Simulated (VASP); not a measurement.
FeAgO2: single point with PBE

Crystal: FeAgO2.

```
Ag Fe O
1.0
     1.51955    0.87731    6.19667
    -1.51955    0.87731    6.19667
     0.00000   -1.75463    6.19667
Ag Fe O
1 1 2
Direct
  0.00000 0.00000 0.00000
  0.50000 0.50000 0.50000
  0.88880 0.88880 0.88880
  0.11120 0.11120 0.11120
```

```yaml
Program: VASP 6.6.1
Task: single point
Functional: PBE
Potentials_or_basis: VASP PAW PBE potentials, release 64 (Ag, Fe, O)
Cutoff: 520 eV
k_mesh: 10 × 10 × 10
Occupations: fermi-dirac, width 0.05 eV
Spin: collinear spin, ferromagnetic start
Starting_moments: "[0.0, 4.5, 0.0, 0.0] μB"
Further_INCAR_settings: ALGO = Normal; EDIFF = 1e-06; NBANDS = 28
```

| Quantity | Value |
| --- | --- |
| Pressure | 3.4 GPa |
| Largest force | 0.061 eV/Å |
| Band gap on the k mesh | none (metal or under the smearing width) |
| Net moment | 4.61 μB per cell |
| Site moments | Ag +0.08; Fe +3.82; O +0.26 μB |
| Valence electrons inside the program's atomic spheres | Ag 9.83; Fe 6.76; O 4.99 |

Forces in eV/Å, atoms in the order of the input:
```
Ag   0.000  0.000  0.000
Fe   0.000  0.000  0.000
O    0.000  0.000  0.061
O    0.000  0.000 -0.061
```

Stress tensor (GPa, compression positive):
```
2.40 0.00 0.00
0.00 2.40 0.00
0.00 0.00 5.54
```

Levels at points of the mesh, in eV from the Fermi level:
Spin up:
```tsv
k point	band 15	band 16	band 17	band 18	band 19	band 20	band 21	band 22
(0.00, 0.00, 0.00)	-2.47	-2.47	0.23	0.23	1.15	5.53	7.04	11.00
(0.50, 0.00, 0.00)	-2.53	-1.00	-0.83	-0.17	2.59	5.84	8.93	10.78
(0.50, 0.50, 0.00)	-2.77	-2.22	-0.02	0.15	2.66	6.46	8.36	10.20
(0.50, 0.50, 0.50)	-1.76	-1.76	-0.03	-0.03	2.67	3.89	7.82	10.38
```
Spin down:
| k point | band 9 | band 10 | band 11 | band 12 | band 13 | band 14 | band 15 | band 16 | band 17 | band 18 |
| --- | --- | --- | --- | --- | --- | --- | --- | --- | --- | --- |
| (0.00, 0.00, 0.00) | -3.04 | -2.96 | -2.96 | -1.96 | -1.96 | -0.06 | -0.06 | 0.02 | 1.81 | 2.66 |
| (0.50, 0.00, 0.00) | -3.96 | -2.76 | -2.73 | -2.23 | -0.79 | -0.18 | 0.51 | 0.64 | 2.05 | 2.42 |
| (0.50, 0.50, 0.00) | -3.34 | -3.16 | -2.82 | -2.73 | -1.41 | 0.15 | 0.51 | 0.66 | 2.07 | 2.57 |
| (0.50, 0.50, 0.50) | -3.99 | -3.74 | -3.74 | -1.36 | -1.36 | -0.07 | -0.07 | 0.70 | 2.52 | 2.52 |

Run time: 23 min on 1 thread of Intel(R) Xeon(R) Platinum 8375C CPU @ 2.90GHz (Ice Lake), on a shared host, peak memory 0.57 GiB.

Caveat: a cell with one magnetic atom can't hold antiferromagnetic order, which such compounds often take; semilocal functionals often make such compounds metallic where correlation or magnetic order opens a gap, which also shifts bond lengths. With open d or f shells a metallic result of PBE can be an artefact of self-interaction; +U or a hybrid may open a gap.
